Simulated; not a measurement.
**TiH: structure types compared**

2 trial structures of TiH are relaxed, then compared.

Method: DFT r2SCAN, scalar-relativistic, plane waves, PAW.

## 1. Starting point

Symmetry: P4_2/mmc, No. 131, tetragonal system. The conventional cell has a = 2.947 Å, b = 2.947 Å, c = 4.568 Å, α = 90.00°, β = 90.00°, γ = 90.00°. Around Ti (site symmetry mmm) lie 4 H at 1.86 Å. H (site symmetry -4m2) is surrounded by 4 Ti at 1.86 Å.

As a file:

```
Ti H
1.0
     2.94749    0.00000    0.00000
     0.00000    2.94749    0.00000
     0.00000    0.00000    4.56814
Ti H
2 2
Direct
  0.50000 0.00000 0.50000
  0.00000 0.50000 0.00000
  0.00000 0.00000 0.25000
  0.00000 0.00000 0.75000
```

This is candidate A: structure listed in a database for this formula (P4_2/mmc, No. 131).

## 2. Probe: one point at the start (candidate A)

Input file input.yaml:

```yaml
crystal:
  lattice:
    - [2.9474928546, 0.0, 0.0]
    - [0.0, 2.9474928546, 0.0]
    - [0.0, 0.0, 4.56814048]
  atoms:
    - { symbol: Ti, position: [0.5, 0.0, 0.5] }
    - { symbol: Ti, position: [0.0, 0.5, 0.0] }
    - { symbol: H, position: [0.0, 0.0, 0.25] }
    - { symbol: H, position: [0.0, 0.0, 0.75] }
basis:
  ecutwfc: 500
kpoints:
  mp_grid: { grid: [6, 6, 4] }
hamiltonian:
  xc: r2scan
scf:
  occupations: { method: gaussian, width: 0.1 }
  lower_state_search: "off"
output:
  forces: true
  stress: true
  eigenvalues: true
```

Started as:

```bash
dft run input.yaml --threads 1 --pin off --max-ram 2560MiB --backend cpu --events-out ev --progress --plain --runs-dir out
```

Output, cut to the lines that bear on the results:

```text
[...]
SCF converged after 7 iterations
Free energy (F): -5042.329527 eV
[...]
E sigma→0 (E₀):  -5042.323044 eV
Entropy (-TS):   -0.012966 eV (-3.241 meV/atom)
Fermi energy:    12.084758 eV
[...]
--- Forces (eV/Å), atoms counted from 1 ---
  atom   1  Ti     0.00000000     0.00000000     0.00000000
  atom   2  Ti     0.00000000     0.00000000     0.00000000
  atom   3  H      0.00000000     0.00000000     0.00000000
  atom   4  H      0.00000000     0.00000000     0.00000000
[...]
--- Stress (GPa, compression-positive) ---
        0.011468       0.000000       0.000000
        0.000000       0.011468       0.000000
        0.000000       0.000000      -1.060721
  P = ⅓ Tr σ = -0.3459 GPa (-3.459 kbar)
--- Band table (eV; the first three rows and the last of 30) ---
  k-point 0: bands = ["-47.2547", "-47.1683", "-22.6545", "-22.3099", "-22.3099", "-22.1965", "-22.1582", "-22.1582", "2.3581", "7.7890", "9.3065", "9.5502", "12.1946", "12.8215", "12.8215", "13.8593", "14.7107"]
[...]
```

Run time: 1.9 s. Hardware: 1 thread of Intel Xeon 6975P-C (Granite Rapids), shared host; peak memory 0.45 GiB.

From the probe: pressure -0.3 GPa, largest force 0.00 eV/Å, gap on this mesh none (metal). By this gap the next run takes a mesh of 16×16×10.

## 3. The relaxation (candidate A)

Edit input.yaml of step 2 so:

```diff
@@ -13,3 +13,3 @@
 kpoints:
-  mp_grid: { grid: [6, 6, 4] }
+  mp_grid: { grid: [16, 16, 10] }
 hamiltonian:
@@ -18,3 +18,2 @@
   occupations: { method: gaussian, width: 0.1 }
-  lower_state_search: "off"
 output:
@@ -23 +22,6 @@
   eigenvalues: true
+relax:
+  adjacent_minimum: "off"
+  f_tol: 0.01
+  max_steps: 80
+  cell: { stress_tol: 0.05 }
```

Started as:

```bash
dft run input.yaml --threads 1 --pin off --max-ram 2560MiB --backend cpu --events-out ev --progress --plain --runs-dir out
```

Output, cut to the lines that bear on the results:

```text
Warning: RAYON_NUM_THREADS=1 ignored (pool sized by the plan → 1); use --threads N
[...]
Pseudopotentials: kind: paw
Pseudopotential: Ti, paw, valence charge 12, recommended cutoff 500 eV (meta_gga), Ti.paw
Pseudopotential: H, paw, valence charge 1, recommended cutoff 500 eV (meta_gga), H.paw
Functional definition: r2SCAN
[...]
Crystal: 4 atoms, lattice volume = 39.687 Å³
Basis set: ecut = 500 eV, 1025 PW (Γ), exchange–correlation on 96×96×144 points (64 copies of the dense FFT grid, shifted against one another)
Bands: 17, of which v1, the nominal top of the filled ones, is band 13 counted from 1 (12 counted from 0)
Symmetry: 16 space group operations
Space group: P42/mmc (ITA 131), of the structure as read, at distance tolerance 3.4e-5 Å
k-points: 270 of 2560
[...]
        0.000000      -0.002257       0.000000
        0.000000       0.000000      -0.002778
  P = ⅓ Tr σ = -0.0024 GPa (-0.024 kbar)
--- Band table (eV; the first three rows and the last of 270) ---
  k-point 0: bands = ["-47.2112", "-47.1235", "-22.6069", "-22.2679", "-22.2679", "-22.1440", "-22.1177", "-22.1177", "2.3827", "7.8378", "9.3363", "9.5735", "12.2296", "12.8626", "12.8626", "13.9103", "14.7530"]
[...]
--- Relaxed structure (3 steps of the walk, 3 accepted, 1 SCFs on fresh bases) ---
  F+E_penalty+E_count = -5042.34665155 eV   max|allowed force component| = 6.505e-19 eV/Å   (the final SCF, on the basis selected at the relaxed cell)
  cell:  # Å, volume = 39.5802 Å³
    - [2.945920878248225, 0.0, 0.0]
    - [0.0, 2.945920878248225, 0.0]
    - [0.0, 0.0, 4.560746713740885]
  atoms:
    - { symbol: Ti, position: [0.5, 4.785739238639052e-38, 0.5] }
    - { symbol: Ti, position: [-1.308102058561341e-36, 0.5, 0.0] }
    - { symbol: H, position: [4.817644166896645e-36, 6.380985651518736e-38, 0.25] }
    - { symbol: H, position: [-3.350017467047336e-36, 6.380985651518736e-38, 0.75] }
```

Run time: 39 s. Hardware: 1 thread of Intel Xeon 6975P-C (Granite Rapids), shared host; peak memory 0.63 GiB.

Step by step:

```
step  E - E(step 1) (eV/cell)  largest force component (eV/Å)  pressure (GPa)  volume (Å³)
   1                   0.0000                          0.0000           -0.38        39.69
   2                  -0.0002                          0.0000            0.27        39.51
   3                  -0.0002                          0.0000            0.00        39.58
   4                  -0.0001                          0.0000            0.00        39.58
```

Step 1 is the start. Step 4 repeats the geometry before it on a plane-wave basis chosen anew for that cell, so its energy need not be comparable with the rows above.

|  | before | after | change |
| --- | --- | --- | --- |
| a (Å) | 2.947 | 2.946 | -0.1 % |
| b (Å) | 2.947 | 2.946 | -0.1 % |
| c (Å) | 4.568 | 4.561 | -0.2 % |
| volume (Å³/atom) | 9.92 | 9.90 | -0.3 % |
| shortest distance (Å) | 1.864 | 1.863 | -0.1 % |
| space group (0.01 Å) | P4_2/mmc | P4_2/mmc | same |

Forces and stress were held to the start's 16 operations: a distortion of lower symmetry was not tested.

## 4. Changing settings: hubbard.sites [{species: Ti, l: d, u_eff: 3.0}], hubbard.double_counting amf, scf.algorithm direct_min

Edit input.yaml of step 3 so:

```diff
@@ -16,8 +16,10 @@
   xc: r2scan
+  hubbard: { sites: [{ species: Ti, l: d, u_eff: 3.0 }], double_counting: amf }
 scf:
   occupations: { method: gaussian, width: 0.1 }
+  algorithm: direct_min
 output:
   forces: true
+  eigenvalues: true
   stress: true
-  eigenvalues: true
 relax:
```

Started as:

```bash
dft run input.yaml --threads 1 --pin off --max-ram 2560MiB --backend cpu --events-out ev --progress --plain --runs-dir out
```

Output, cut to the lines that bear on the results:

```text
Warning: RAYON_NUM_THREADS=1 ignored (pool sized by the plan → 1); use --threads N
Ti: projections on atomic orbitals take those of the free atom [Ne] 3s2 3p6 3d2 4s2, of charge +0.00 (hamiltonian.pseudopotentials.projection_atoms); the dataset's partial waves leave at most 4.1e-7 of an orbital's norm unspanned inside its sphere
H: projections on atomic orbitals take those of the free atom 1s1, of charge +0.00 (hamiltonian.pseudopotentials.projection_atoms); the dataset's partial waves leave at most 1.2e-11 of an orbital's norm unspanned inside its sphere
[...]
[... 4 set-up lines as earlier in the session ...]
[...]
  P = ⅓ Tr σ = -0.0059 GPa (-0.059 kbar)
--- Band table (eV; the first three rows and the last of 270) ---
  k-point 0: bands = ["-47.2992", "-47.2164", "-22.6738", "-22.3768", "-22.3768", "-22.2253", "-22.2158", "-22.2158", "2.3464", "7.7458", "9.0891", "9.3007", "12.0481", "12.7811", "12.7811", "13.7453", "14.8737"]
[...]
Occupation matrices written to <dir>
--- Relaxed structure (3 steps of the walk, 3 accepted, 1 SCFs on fresh bases) ---
  F+E_penalty+E_count = -5042.54844623 eV   max|allowed force component| = 6.505e-19 eV/Å   (the final SCF, on the basis selected at the relaxed cell)
  cell:  # Å, volume = 39.9489 Å³
    - [2.9489443932486865, 0.0, 0.0]
    - [0.0, 2.9489443932486865, 0.0]
    - [0.0, 0.0, 4.593795146034845]
  atoms:
    - { symbol: Ti, position: [0.5, 2.5523942606074944e-37, 0.49999999999999994] }
    - { symbol: Ti, position: [7.433848284019327e-36, 0.5, 4.216004198687067e-35] }
    - { symbol: H, position: [-4.8176441668966455e-36, 2.5523942606074944e-37, 0.24999999999999997] }
    - { symbol: H, position: [-1.7547710541676523e-36, 2.5523942606074944e-37, 0.7499999999999998] }
```

It took 2.5 min on 1 thread of Intel Xeon 6975P-C (Granite Rapids), shared host; peak memory 1 GiB.

| run | ending | energy change | pressure (GPa) | gap (eV) | force (eV/Å) | cycles | time |
| --- | --- | --- | --- | --- | --- | --- | --- |
| step 3 | converged | 0 | 0.0 | 0.00 | 0.00 | - | 39 s |
| variant | converged | -50.4 meV/atom (U changed: no physical gain or loss) | 0.0 | 0.00 | 0.00 | - | 2.5 min |

Changing the Hubbard U and solver moves the energy by -50.4 meV/atom, and the final volume goes from 39.58 to 39.95 Å³. The U term adds an energy of its own, so the shift says nothing about which run is better. Cost: 2.5 min against 39 s.

## 5. Candidate B: structure listed in a database for this formula (Fm-3m, No. 225)

The structure is cubic, space group Fm-3m (No. 225). The conventional cell has a = 4.179 Å, b = 4.179 Å, c = 4.179 Å, α = 90.00°, β = 90.00°, γ = 90.00°. Ti (site symmetry m-3m) is surrounded by 6 H at 2.09 Å. Around H (site symmetry m-3m) lie 6 Ti at 2.09 Å.

```cif
data_structure
_symmetry_space_group_name_H-M 'Fm-3m'
_symmetry_Int_Tables_number 225
_cell_length_a 4.1794
_cell_length_b 4.1794
_cell_length_c 4.1794
_cell_angle_alpha 90.000
_cell_angle_beta 90.000
_cell_angle_gamma 90.000
_cell_volume 73.00
loop_
_atom_site_label
_atom_site_type_symbol
_atom_site_symmetry_multiplicity
_atom_site_Wyckoff_symbol
_atom_site_fract_x
_atom_site_fract_y
_atom_site_fract_z
_atom_site_occupancy
Ti1 Ti 4 a 0.00000 0.00000 0.00000 1
H1 H 4 b 0.50000 0.00000 0.00000 1
```

## 6. Probe: one point at the start (candidate B)

Input file input.yaml:

```yaml
crystal:
  lattice:
    - [0.0, 2.08969722, 2.08969722]
    - [2.08969722, 0.0, 2.08969722]
    - [2.08969722, 2.08969722, 0.0]
  atoms:
    - { symbol: Ti, position: [0.0, 0.0, 0.0] }
    - { symbol: H, position: [0.5, 0.5, 0.5] }
basis:
  ecutwfc: 500
kpoints:
  mp_grid: { grid: [8, 8, 8] }
hamiltonian:
  xc: r2scan
scf:
  occupations: { method: gaussian, width: 0.1 }
  lower_state_search: "off"
output:
  forces: true
  stress: true
  eigenvalues: true
```

Started as:

```bash
dft run input.yaml --threads 1 --pin off --max-ram 2560MiB --backend cpu --events-out ev --progress --plain --runs-dir out
```

Output, cut to the lines that bear on the results:

```text
[...]
SCF converged after 6 iterations
Free energy (F): -2521.069117 eV
[...]
E sigma→0 (E₀):  -2521.066208 eV
Entropy (-TS):   -0.005818 eV (-2.909 meV/atom)
Fermi energy:    13.715507 eV
[...]
--- Forces (eV/Å), atoms counted from 1 ---
  atom   1  Ti    -0.00000000    -0.00000000     0.00000000
  atom   2  H      0.00000000    -0.00000000     0.00000000
[...]
--- Stress (GPa, compression-positive) ---
       -0.396212      -0.000000      -0.000000
        0.000000      -0.396212      -0.000000
        0.000000      -0.000000      -0.396212
  P = ⅓ Tr σ = -0.3962 GPa (-3.962 kbar)
--- Band table (eV; the first three rows and the last of 29) ---
  k-point 0: bands = ["-45.3829", "-20.2561", "-20.2561", "-20.2561", "3.5892", "14.4346", "14.4346", "14.4346", "16.2414", "16.2414", "24.6995"]
[...]
```

Run time: 0.9 s. Hardware: 1 thread of Intel Xeon 6975P-C (Granite Rapids), shared host; peak memory 0.36 GiB.

From the probe: pressure -0.4 GPa, largest force 0.00 eV/Å, gap on this mesh none (metal). The gap decides the next run's mesh: 22×22×22 points.

(Continued in part 2 of 2.)
